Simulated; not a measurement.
CsI:

```xyz
2
Lattice="4.5667 0.0000 0.0000 0.0000 4.5667 0.0000 0.0000 0.0000 4.5667" Properties=species:S:1:pos:R:3 pbc="T T T"
Cs    0.0000    0.0000    0.0000
I     2.2833    2.2833    2.2833
```

| Quantity | Value |
| --- | --- |
| Program | unnamed code |
| Task | relaxation of cell and atoms |
| Functional | HF |
| Potentials or basis | built-in PAW |
| Cutoff | 420 eV (not typed: the program's choice for these potentials) |
| k mesh | 3 × 3 × 3 |
| Occupations | fermi-dirac, width 0.05 eV |
| Spin | no spin polarisation |

At the start: volume 47.62 Å³/atom.

Q: Where does the relaxation end?

A: It ends after 5 steps and the volume is 59.35 Å³/atom (+24.6 %); space group Pm-3m (No. 221, to 0.05 Å).

The path:
| step | energy change (eV) | largest force (eV/Å) | volume (Å³) |
| --- | --- | --- | --- |
| 1 | 0.0000 | 0.0000 | 95.24 |
| 2 | -0.1045 | 0.0000 | 103.21 |
| 3 | -0.1576 | 0.0000 | 113.12 |
| 4 | -0.1626 | 0.0000 | 118.70 |
| 5 | -0.1656 | 0.0000 | 118.70 |

Final structure:
```
Cs I
1.0
     4.91452    0.00000    0.00000
     0.00000    4.91452    0.00000
     0.00000    0.00000    4.91452
Cs I
1 1
Direct
  0.00000 0.00000 0.00000
  0.50000 0.50000 0.50000
```

Caveat: the k mesh is coarse (spacing up to 0.46 Å⁻¹), so the values aren't converged, least of all with exact exchange; the volume moved by over 15 %; the plane-wave basis is chosen anew once the cell has moved, so the energies of steps on either side of that aren't comparable; the volume moved by +25 % from the deposited cell, more than functionals usually miss; the PAW data sets come from PBE, with cores solved anew for the run's functional, which leaves a small shift of forces and pressure.

Cost: the HF cell relaxation behind this (2 atoms in its input) needed 4.2 min on 2 threads of Intel Xeon at 2.5 GHz (Skylake/Cascade Lake), with a peak memory of 0.96 GiB. Command: `dft run input.yaml --threads 2 --pin off --max-ram 5632MiB --backend cpu --events-out ev --progress --plain --runs-dir out`. The host was shared, and the program was a development build.
